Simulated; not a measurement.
This run on Ba2NF needs a look.

The input input.yaml:

```yaml
crystal:
  lattice:
    - [3.79990362, 2.19387538, 12.61411662]
    - [-3.79990362, 2.19387538, 12.61411662]
    - [0.0, -4.38775075, 12.61411662]
  atoms:
    - { symbol: Ba, position: [0.24235998, 0.24235998, 0.24235998] }
    - { symbol: Ba, position: [0.75764002, 0.75764002, 0.75764002] }
    - { symbol: F, position: [0.0, 0.0, 0.0] }
    - { symbol: "N", position: [0.5, 0.5, 0.5] }
hamiltonian:
  xc: lda
  pseudopotentials: { kind: paw }
kpoints:
  mp_grid: { grid: [5, 5, 5] }
scf:
  occupations: { method: fermi_dirac, width: 0.05 }
  n_extra_bands: 10
  max_iter: 60
output:
  forces: true
  stress: true
  eigenvalues: true
  dos: { projected: true, de: 0.05, nscf_kmesh: { grid: [8, 8, 8] } }
```

Potentials or basis: built-in PAW.

Launch:

```bash
$ dft run input.yaml --threads 2 --pin off --max-ram 5632MiB --backend cpu --events-out ev --progress --plain --runs-dir out
```

Output:

```text
Warning: RAYON_NUM_THREADS=2 ignored (pool sized by the plan → 2); use --threads N
basis.fft_grid_basis auto: the FFT boxes are laid along the combinations [[1, 0, -1], [0, 1, -1], [0, 0, 1]] of the cell's own vectors, 7.600, 7.600 and 13.355 Å long. The dense box has 54×54×90 points. Along the cell's own vectors, as sized, it would have 90×90×90, 2.78 times as many. Of the 12 symmetry operations that the crystal satisfies within crystal.symmetry.tolerance (time reversal apart; of a slab, those that keep its plane) the dense box along the cell's own vectors carries 12, and the one as laid loses 8 of those. basis.fft_grid_basis: typed keeps the cell's own vectors: state it where this run's energies or levels are differenced outside the engine with another run's, or held beside a run that keeps those vectors.
[... 1 line left out ...]
Engine: dft, x86_64-unknown-linux-gnu
Pseudopotentials: kind: paw
Pseudopotential: Ba, paw, valence charge 10, recommended cutoff 420 eV (normal), Ba.paw
Pseudopotential: F, paw, valence charge 7, recommended cutoff 420 eV (normal), F.paw
Pseudopotential: N, paw, valence charge 5, recommended cutoff 420 eV (normal), N.paw
Functional definition: SPW92
  exchange = slater_x
  correlation = pw_c
Crystal: 4 atoms, lattice volume = 630.947 Å³
Basis set: ecut = 420 eV, 12361 PW (Γ), FFT grids on a1−a3, a2−a3, a3
Bands: 26, of which v1, the nominal top of the filled ones, is band 16 counted from 1 (15 counted from 0)
Symmetry: 12 space group operations
Space group: R-3m (ITA 166), of the structure as read, at distance tolerance 8.6e-5 Å
k-points: 19 of 125
Non-local potential: Ba, projectors of the file, l = 0: 3, l = 1: 2, l = 2: 2, l = 3: 2
Non-local potential: F, projectors of the file, l = 0: 2, l = 1: 2, l = 2: 1
[... 52 lines left out ...]
  E_paw        = -10417.614721  (= ΣΔE_a)
  E_vpaw       = -160.704429  (= ΣTr[D̂ρ^β])
  E_aug_tail   = 0.002068  (compensation charges beyond the density's cutoff)
  E_ewald      = -1009.865813
  E_core_change = 0.758327  (= ΣΔE_core)
  E_smearing   = -0.082501  (= −TS)
  E_closure    = -0.000000  (closes the sum)
  Σ components = -12714.736790   (vs F -12714.736790, Δ=0.00e0)
--- Forces (eV/Å), atoms counted from 1 ---
  atom   1  Ba    -0.00000000    -0.00000000    -0.33577698
  atom   2  Ba     0.00000000     0.00000000     0.33577698
  atom   3  F     -0.00000000     0.00000000     0.00000000
  atom   4  N     -0.00000000     0.00000000     0.00000000
  max |Σ_I F_I| component: 4.30e-29 eV/Å
--- Stress (GPa, compression-positive) ---
       -1.487061       0.000000      -0.000000
        0.000000      -1.487061       0.000000
       -0.000000       0.000000      -1.453363
  P = ⅓ Tr σ = -1.4758 GPa (-14.758 kbar)
[... 6 lines left out ...]
```

Q: What happened, and what is wrong with the input?

A: The calculation finished and met its thresholds. The input holds a flaw that was put in on purpose: a lattice typed in bohr. The program doesn't stop on it, so the numbers can't be trusted though the run ends normally.

The run behind this (4 atoms in its input) took 24 s on 2 threads of Intel Xeon 6975P-C (Granite Rapids), with a peak memory of 0.95 GiB. The host was shared, so the time is rough. The program was a development build.
